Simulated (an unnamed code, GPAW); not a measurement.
## A script for B2O3 (GLLB-SC)

These are simulated results from GPAW 26.7.0, not measurements. The cell began as a database structure and was relaxed with r2SCAN in plane waves (unnamed code). All runs are without spin polarisation.

Space group Cmc2_1 (No. 36), orthorhombic; conventional cell a = 7.808 Å, b = 4.617 Å, c = 4.132 Å, 7.45 Å³ an atom. B is surrounded by 4 O at 1.38–1.51 Å; O is surrounded by 2 B at 1.38 Å; O is surrounded by 3 B at 1.49–1.51 Å.

GLLB-SC is a model potential. Its fundamental gap is the Kohn-Sham gap plus a derivative discontinuity, which the script evaluates at the band edges among the listed k points. Its total energy isn't variational and serves nothing here.

The script, run.py:

```python
import json
from ase import Atoms
from gpaw import GPAW, PW, FermiDirac

atoms = Atoms(['B', 'B', 'B', 'B', 'O', 'O', 'O', 'O', 'O', 'O'],
              cell=[[3.904164, -2.308453, 0.0], [3.904164, 2.308453, 0.0], [0.0, -0.0, 4.132016]],
              scaled_positions=[[0.324183, 0.005923, 0.432197], [0.675817, 0.994077, 0.932197], [0.005923, 0.324183, 0.932197], [0.994077, 0.675817, 0.432197], [0.24535, 0.75465, 0.499709], [0.75465, 0.24535, 0.999709], [0.660488, 0.92124, 0.581647], [0.339512, 0.07876, 0.081647], [0.92124, 0.660488, 0.081647], [0.07876, 0.339512, 0.581647]],
              pbc=True)
calc = GPAW(mode=PW(400), xc='GLLBSC', kpts={'size': (6, 6, 6), 'gamma': True},
            occupations=FermiDirac(0.02), maxiter=100, legacy_gpaw=True, txt='gpaw.txt')
atoms.calc = calc
res = {'energy': atoms.get_potential_energy(force_consistent=True)}
res['electrons'] = calc.get_number_of_electrons()
res['k'] = calc.get_ibz_k_points().tolist()
res['levels'] = [calc.get_eigenvalues(kpt=i).tolist() for i in range(len(res['k']))]
points = [[0.0, 0.0, 0.0], [0.5, 0.5, 0.0], [0.662597, 0.337403, 0.0], [0.337403, -0.337403, 0.0], [0.0, 0.0, -0.5], [0.337403, -0.337403, -0.5], [0.662597, 0.337403, -0.5], [0.5, 0.5, -0.5], [0.5, 0.0, 0.0], [-0.109375, 0.109375, 0.369792]]
bands = calc.fixed_density(kpts=points, symmetry='off', nbands=round(res['electrons']) // 2 + 6, convergence={'bands': -2}, txt='bands.txt')
res['points'] = [bands.get_eigenvalues(kpt=i).tolist() for i in range(len(points))]
homo, lumo = bands.get_homo_lumo()
potential = calc.hamiltonian.xc.response.calculate_discontinuity_potential(homo, lumo)
res['discontinuity'] = bands.hamiltonian.xc.response.calculate_discontinuity(potential)
json.dump(res, open('results.json', 'w'))
print('free energy (eV):', round(res['energy'], 5))
```

Command: `python run.py`.

The log gpaw.txt, trimmed of paths, versions and times, then the last line on the terminal. An iter line gives the energy in eV and the logarithms of the changes of orbitals (plane waves alone) and density (c: converged):

```
___ ___ ___ _ _ _
 |   |   |_  | | | |

 | | | | | . | | | |

 |__ |  _|___|_____|  26.7.0
 |___|_|

Input parameters:
  kpts: {gamma: True,
         size: (6, 6, 6)}
  maxiter: 100
  mode: {ecut: 400.0,
         name: pw}
  occupations: {fixmagmom: False,
                name: fermi-dirac,
                width: 0.02}
  xc: GLLBSC

System changes: positions, numbers, cell, pbc, initial_charges, initial_magmoms

Initialize ...

species:
  B:
    name:    Boron
    Z:       5.0
    valence: 3
    core:    2
    charge:  0.0  # [|e|]
    compensation charges:
      type: gauss
      rc: 0.20  # [Å]
      lmax: 2
    cutoffs:
      filter: 1.14  # [Å]
      core: 1.38  # [Å]
    projectors
    | kind |    occ | energy [eV] | rcut [Å] |

    |------|--------|-------------|----------|

    |   2s |  2.000 |     -10.319 |    0.635 |

    |   2p |  1.000 |      -4.115 |    0.635 |

    |    s |        |      16.892 |    0.635 |

    |    p |        |      23.096 |    0.635 |

    |    d |        |       0.000 |    0.635 |

    Using partial waves for B as LCAO basis

  O:
    name:    Oxygen
    Z:       8.0
    valence: 6
    core:    2
    charge:  0.0  # [|e|]
    compensation charges:
      type: gauss
      rc: 0.21  # [Å]
      lmax: 2
    cutoffs:
      filter: 1.17  # [Å]
      core: 0.83  # [Å]
    projectors
    | kind |    occ | energy [eV] | rcut [Å] |

    |------|--------|-------------|----------|

    |   2s |  2.000 |     -28.986 |    0.688 |

    |   2p |  4.000 |     -13.358 |    0.598 |

    |    s |        |      -1.774 |    0.688 |

    |    p |        |      13.853 |    0.598 |

    |    d |        |       0.000 |    0.619 |

    Using partial waves for O as LCAO basis

Reference energy: -14864.668286  # eV

Spin-paired calculation

Convergence criteria:
 Maximum [total energy] change in last 3 cyles: 0.0005 eV / valence electron
 Maximum integral of absolute [dens]ity change: 0.0001 electrons / valence electron
 Maximum integral of absolute [eigenst]ate change: 4e-08 eV^2 / valence electron
 Maximum number of scf [iter]ations: 100
 (Square brackets indicate name in SCF output, whereas a 'c' in
 the SCF output indicates the quantity has converged.)

Symmetries present (total): 2

  ( 1  0  0)  ( 0 -1  0)
  ( 0  1  0)  (-1  0  0)
  ( 0  0  1)  ( 0  0  1)

216 k-points: 6 x 6 x 6 Monkhorst-Pack grid + [1/12,1/12,1/12]
68 k-points in the irreducible part of the Brillouin zone
       k-points in crystal coordinates                weights
   0:     0.00000000    0.00000000    0.00000000          1/216
   1:     0.00000000    0.00000000    0.16666667          2/216
   2:     0.00000000    0.00000000    0.33333333          2/216
   3:     0.00000000    0.00000000    0.50000000          1/216
   4:     0.16666667   -0.16666667   -0.33333333          2/216
   5:     0.16666667   -0.16666667   -0.16666667          2/216
   6:     0.16666667   -0.16666667    0.00000000          2/216
   7:     0.16666667   -0.16666667    0.16666667          2/216
   8:     0.16666667   -0.16666667    0.33333333          2/216
   9:     0.16666667   -0.16666667    0.50000000          2/216
          ...
  67:     0.50000000    0.50000000    0.50000000          1/216

Wave functions: Plane wave expansion
  Cutoff energy: 400.000 eV
  Number of coefficients (min, max): 1336, 1368
  Pulay-stress correction: 0.000000 eV/Ang^3 (de/decut=0.000000)
  Using FFTW library
  ScaLapack parameters: grid=1x1, blocksize=None
  Wavefunction extrapolation:
    Improved wavefunction reuse through dual PAW basis

Occupation numbers: Fermi-Dirac:
  width: 0.0200  # eV

Eigensolver
   Davidson(niter=2)

Densities:
  Coarse grid: 21*21*20 grid
  Fine grid: 42*42*40 grid
  Total Charge: 0.000000

Density mixing:
  Method: separate
  Backend: msr1
  Linear mixing parameter: 0.05
  old densities: 10
  Width of damping distribution: 1.1
  Damping of long wavelength oscillations: 20

Hamiltonian:
  XC and Coulomb potentials evaluated on a 42*42*40 grid
  Using the GLLBSC Exchange-Correlation functional
  External potential:
    NoExternalPotential

XC parameters: GLLBSC functional being used consists of
  -----------------------------------------------------------------------
  | Weight | Module     | Description                                   |

  -----------------------------------------------------------------------
  |  1.000 | SCREENING  | GGA_X_PBE_SOL with 2 nearest neighbor stencil |

  |  1.000 | RESPONSE   | eps=0.0500 eV                                 |

  |  1.000 | XC         | GGA_C_PBE_SOL with 2 nearest neighbor stencil |

  -----------------------------------------------------------------------

Total number of cores used: 1

Number of atoms: 10
Number of atomic orbitals: 40
Number of bands in calculation: 33
Number of valence electrons: 48
Bands to converge: occupied

... initialized

Initializing position-dependent things.

Density initialized from atomic densities
Creating initial wave functions:
  33 bands from LCAO basis set
Positions:
   0 B      1.288788   -0.734688    1.785845    ( 0.0000,  0.0000,  0.0000)
   1 B      6.519540    0.734688    3.851853    ( 0.0000,  0.0000,  0.0000)
   2 B      1.288788    0.734688    3.851853    ( 0.0000,  0.0000,  0.0000)
   3 B      6.519540   -0.734688    1.785845    ( 0.0000,  0.0000,  0.0000)
   4 O      3.904164    1.175695    2.064806    ( 0.0000,  0.0000,  0.0000)
   5 O      3.904164   -1.175695    4.130814    ( 0.0000,  0.0000,  0.0000)
   6 O      6.175326    0.601934    2.403375    ( 0.0000,  0.0000,  0.0000)
   7 O      1.633002   -0.601934    0.337367    ( 0.0000,  0.0000,  0.0000)
   8 O      6.175326   -0.601934    0.337367    ( 0.0000,  0.0000,  0.0000)
   9 O      1.633002    0.601934    2.403375    ( 0.0000,  0.0000,  0.0000)

Unit cell:
           periodic     x           y           z      points  spacing
  1. axis:    yes    3.904164   -2.308453    0.000000    21     0.1892
  2. axis:    yes    3.904164    2.308453    0.000000    21     0.1892
  3. axis:    yes    0.000000   -0.000000    4.132016    20     0.2066

  Lengths:   4.535576   4.535576   4.132016
  Angles:   90.000000  90.000000  61.189928

Effective grid spacing dv^(1/3) = 0.2036

iter:   1   -83.540458
iter:   2   -83.837915   -1.47  -0.80
iter:   3   -71.649450   -0.30  -0.83
iter:   4   -72.322343   -1.21  -1.10
iter:   5   -73.286789   -1.43  -1.48
iter:   6   -72.206638   -2.22  -1.60
iter:   7   -71.981003   -2.93  -2.05
iter:   8   -71.931066   -3.32  -2.33
iter:   9   -71.882322   -4.00  -2.56
iter:  10   -71.837365   -4.30  -2.92
iter:  11   -71.837481   -5.07  -3.46
iter:  12   -71.839834c  -6.11  -3.76
iter:  13   -71.845956c  -5.98  -3.74
iter:  14   -71.846515c  -7.10  -4.58c
iter:  15   -71.846156c  -7.40c -4.57c

Converged after 15 iterations.

Energy contributions relative to reference atoms: (reference = -14864.668286)

Kinetic:        +45.482809
Potential:      -30.490789
External:        +0.000000
XC:             -85.894233
Entropy (-ST):   -0.000000
Local:           -0.943943
SIC:             +0.000000
--------------------------
Free energy:    -71.846156
Extrapolated:   -71.846156

GLLBSC response reference energy: 1.68204 eV (from HOMO)

Showing only first 2 kpts
 Kpt  Band  Eigenvalues  Occupancy
  0    22      1.46685    2.00000
  0    23      1.47001    2.00000
  0    24     11.09226    0.00000
  0    25     12.43807    0.00000

  1    22      1.45022    2.00000
  1    23      1.53715    2.00000
  1    24     11.55988    0.00000
  1    25     12.64463    0.00000

Fermi level: 8.66612

Gap: 9.410 eV
Transition (v -> c):
  (s=0, k=4, n=23, [0.17, -0.17, -0.33]) -> (s=0, k=0, n=24, [0.00, 0.00, 0.00])
Direct/indirect transitions are different
Direct gap: 9.622 eV
Transition at: (s=0, k=0, n=23, [0.00, 0.00, 0.00])

free energy (eV): -71.84616
```

The gap in the log is over the mesh alone; results.json adds the listed points. GLLB-SC gives a gap of 12.55 eV (9.383 eV Kohn-Sham over the listed points plus 3.166 eV discontinuity). On the same cell, plane-wave PBE (unnamed code, 6×6×6 k points and the special points) gives a gap of 8.63 eV and r2SCAN a gap of 9.36 eV; on shared hosts these took about 15 and 33 core-seconds on the 10-atom cell. Semilocal gaps usually lie below measured ones.
